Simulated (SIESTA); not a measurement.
Cu2O (Cuprite): equation of state with PW91

**Measured values to compare with.**

“Phonons, Nature of Bonding and Their Relation to Anomalous Thermal Expansion Behavior of M2O (M=Au, Ag, Cu)”, 2013, arxiv:1311.4701 quotes, for a bulk crystal of Cu2O: bulk modulus 112 GPa.

The system is Cu2O (Cuprite).

```
Cu O
1.0
     4.26000    0.00000    0.00000
     0.00000    4.26000    0.00000
     0.00000    0.00000    4.26000
Cu O
4 2
Direct
  0.75000 0.25000 0.75000
  0.75000 0.75000 0.25000
  0.25000 0.75000 0.75000
  0.25000 0.25000 0.25000
  0.50000 0.50000 0.50000
  0.00000 0.00000 0.00000
```

```
Program             : SIESTA 5.4.2
Task                : equation of state
Functional          : PW91
Potentials or basis : PseudoDojo 0.4 standard (PBE files)
Basis               : DZP (energy shift 0.002 Ry)
Grid cutoff         : 800 Ry
Energy shift        : 0.002 Ry
k mesh              : 6 × 6 × 6
Occupations         : fermi-dirac, width 0.05 eV
Spin                : no spin polarisation
```

* Equilibrium volume: 13.27 Å³/atom
* Bulk modulus: 112 GPa
* Pressure derivative of the bulk modulus: 4.6 (rough: it moves with the points fitted)

Energy against volume, from the lowest point:
```csv
volume (Å³/atom),energy (meV/atom)
12.112,41.73
12.369,24.18
12.627,11.63
12.885,3.60
13.142,0.00
13.400,0.00
13.658,3.17
```

All runs of the series together: 9.6 min on 1 thread of Arm Neoverse V2, with other jobs on the host.

A measured bulk modulus of Cu2O is 112 GPa (quoted in “Phonons, Nature of Bonding and Their Relation to Anomalous Thermal Expansion Behavior of M2O (M=Au, Ag, Cu)”, 2013, arxiv:1311.4701); the calculated 112 GPa misses it by +0.2 %. The fit is for a static lattice scaled at fixed shape and fixed fractional positions.

Caveat: semicore shells carry a single zeta, which can move pressures by several GPa and volumes by a few percent; the potentials were made for another functional, which shifts forces and pressure; the basis of atomic orbitals isn't converged, which shifts pressures, moduli and gaps; the run has no spin polarisation.
